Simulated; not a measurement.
CuAu:

```
Au Cu
1.0
     1.44306    0.83315    4.25617
    -1.44306    0.83315    4.25617
     0.00000   -1.66630    4.25617
Au Cu
1 1
Direct
  0.00000 0.00000 0.00000
  0.50000 0.50000 0.50000
```

The cell comes from a database or a generator and needn't be the stable form of this composition.

Base run:

- Program: an electronic-structure code
- Functional: PBEsol
- Potentials or basis: all-electron PAW datasets made for the crystal
- Cutoff: 280 eV
- Density cutoff: 1120 eV
- k mesh: 11 × 11 × 11
- Occupations: fermi-dirac, width 0.05 eV
- Spin: no spin polarisation

Its results: pressure -8.1 GPa.

After a change of settings the same cell gave: pressure 8.5 GPa. Which change was it?
A. potentials or basis from all-electron PAW datasets made for the crystal to all-electron LAPW, inner shells corrected to Dirac's equation; cutoff from 280 eV to 273 eV; density cutoff from 1120 eV to 1093 eV
B. functional from PBEsol to LDA; potentials or basis from all-electron PAW datasets made for the crystal to all-electron LAPW, scalar-relativistic; cutoff from 280 eV to 273 eV; density cutoff from 1120 eV to 1093 eV
C. potentials or basis from all-electron PAW datasets made for the crystal to all-electron LAPW, scalar-relativistic; cutoff from 280 eV to 273 eV; density cutoff from 1120 eV to 1093 eV; k mesh from 11 × 11 × 11 to 8 × 8 × 8
D. potentials or basis from all-electron PAW datasets made for the crystal to all-electron LAPW, non-relativistic; cutoff from 280 eV to 273 eV; density cutoff from 1120 eV to 1093 eV

D.

Caveats: relativity is left out, which matters for the heavier elements (some runs).

Not every run made on this cell is shown here.

Timing: 7 timed runs behind this (inputs of 2 atoms) took 20 s to 3.9 min of wall time each (median 90 s), on one thread of various AMD EPYC and Intel Xeon processors. For example: PBEsol single point, 45 s; LDA band structure, 90 s; PBEsol band structure (4 runs), 73 s to 3.9 min each. Launch command: `dft run input.yaml --threads 1 --pin off --max-ram 3072MiB --backend cpu --events-out ev --progress --plain --runs-dir out`. Each time covers all that its run computed. The hosts were shared, and the program was a development build.
